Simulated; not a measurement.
## GaAs (Pmm2), stationary points along a deformation path

These are results of DFT PBE, scalar-relativistic, plane waves, PAW, not measurements. Cutoff 420 eV, Γ-centred 20×10×18 k-points, Gaussian smearing of 0.15 eV. No spin polarisation. Energies are free energies at this smearing, counted from the undisturbed cell; pressure is positive in compression.

Reference structure (as given, not relaxed at this level; it stands at -0.1 GPa; this form isn't the usual structure):

```xyz
2
Lattice="2.6751 0.0000 0.0000 0.0000 5.2695 0.0000 0.0000 0.0000 2.8221" Properties=species:S:1:pos:R:3 pbc="T T T"
Ga    0.0000    2.6347    1.8326
As    0.0000    0.0000    0.0017
```

At fixed volume and fractional coordinates, lengths along (0.000, 0.000, 1.000) are scaled against those across it; ρ is that ratio over its starting value. V = 19.890 Å³/atom. Δσ is the stress along the axis less the mean stress across it (compression positive).

```
    ρ  ΔE (meV/atom)  Δσ (GPa) space group
0.850           82.6     14.51         Pmm2
0.920           20.9      6.59         Pmm2
0.960            2.7      3.24         Pmm2
1.000            0.0     -1.50         Pmm2
1.100           30.0     -6.16         Pmm2
1.200           88.7     -9.18         Pmm2
```

Task: How does the stress give the slope of the energy, and where is the energy stationary?

Result: Along the path d ln(length) is 2/3 d ln ρ on the axis and −1/3 d ln ρ across it, so dE/d ln ρ = −(2/3) V Δσ: the energy falls with ρ where Δσ is positive. Δσ vanishes or changes sign between ρ = 0.960 and 1.000, a minimum (near 0.99 by linear interpolation). Pairs of stationary points between two samples would go unseen, and could change a minimum read from distant neighbours into a maximum.

Task: Integrate that slope from ρ = 1 to 0.850 by the trapezoid rule.

Result: With V/N in Å³ and 1 eV/Å³ = 160.2 GPa the slopes at ρ = 1.000, 0.960, 0.920, 0.850 are 124, -268, -545, -1201 meV/atom per unit of ln ρ. The steps add 2.9 + 17.3 + 69.1 = 89.3 meV/atom, against 82.6 from the energies; the trapezoid rule misses the curvature of the slope within each step.

Forces appear on the atoms along this scan, and letting them relax would lower the energy and soften the response. In a metal these slopes depend on the k mesh and the smearing.

Cost: 6 runs of about 5.6 core-minutes in all, on AMD EPYC (Zen 3) (shared hosts).